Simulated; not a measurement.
Here is a calculation.

File input.yaml:

```yaml
crystal:
  lattice:
    - [2.98806613, 0.0, 0.0]
    - [0.0, 2.98806613, 0.0]
    - [0.0, 0.0, 2.98806613]
  atoms:
    - { symbol: Ni, position: [0.0, 0.0, 0.0], spin: 1.0 }
    - { symbol: Ti, position: [0.5, 0.5, 0.5], spin: 1.0 }
kpoints:
  mp_grid: { grid: [7, 7, 7] }
scf:
  occupations: { method: fermi_dirac, width: 0.05 }
hamiltonian:
  xc: pbesol
  pseudopotentials: { kind: all_electron, lapw: { basis_error: 0.001 } }
magnetization:
  spin_polarized: true
output:
  forces: true
  stress: true
relax:
  f_tol: 0.005
  max_steps: 60
  cell: {}
```

Potentials or basis: all-electron LAPW, scalar-relativistic.

Command:

```sh
$ dft run input.yaml --threads 2 --pin off --max-ram 6144MiB --backend cpu --events-out ev --progress --plain --runs-dir out
```

Problem. What does it give for the space group after relaxing (to 0.05 Å)?

Solution. Pm-3m (No. 221).

Problem. What does it give for the relaxed volume?

Solution. 13.09 Å³/atom.

Problem. Estimate the relaxed cell.

Solution. a = 2.969 Å, b = 2.969 Å, c = 2.969 Å, α = 90.00°, β = 90.00°, γ = 90.00°.

Problem. Predict the absolute moment.

Solution. 0.00 μB per cell.

The path:
```tsv
step	energy change (eV)	largest force (eV/Å)	volume (Å³)
1	0.0000	0.0000	26.68
2	-0.0053	0.0000	26.17
3	-0.0053	0.0000	26.17
```

Caveat: the k mesh is thin for a metal, which can move the energy by tens of meV per atom; the starting moments weren't kept.

The PBEsol cell relaxation behind this (2 atoms in its input) needed 20 s of wall time on 2 threads of Arm Neoverse V1, with a peak memory of 0.38 GiB. The host was shared with other jobs. The program was a development build.
